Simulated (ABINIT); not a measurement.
Crystal: NbRu.

```
Ru Nb
1.0
     3.00000    0.00000    0.00000
     0.00000    3.00000    0.00000
     0.00000    0.00000    3.38000
Ru Nb
1 1
Cartesian
  1.5000 1.5000 1.6900
  0.0000 0.0000 0.0000
```

Base run:

```yaml
Program: ABINIT 10.8.3 (patched build)
Functional: PBEsol
Potentials_or_basis: JTH PAW PBE v2.0
Cutoff: 517 eV
k_mesh: 9 × 9 × 8
Occupations: fermi-dirac, width 0.05 eV
Spin: no spin polarisation
```

Its results: band gap on the k mesh none (metal or under the smearing width); pressure 4.6 GPa.

Task: The run is repeated on the same cell with these changes: functional from PBEsol to PBE. What comes out?

Result: Band gap on the k mesh none (metal or under the smearing width); pressure 12.7 GPa.

PBE binds less tightly than PBEsol, so the same cell stands under more pressure.

Caveats: the PAW data sets were made with another functional, which shifts forces and pressure a little (some runs).

Wall times with 2 atoms in the input: PBEsol single point, 43 s; PBE single point, 44 s. They ran on one thread of Arm Neoverse V1. Launch command: `abinit run.abi > log 2>&1`. The times give a sense of scale, and aren't a controlled comparison. The hosts were shared, so the times are rough.
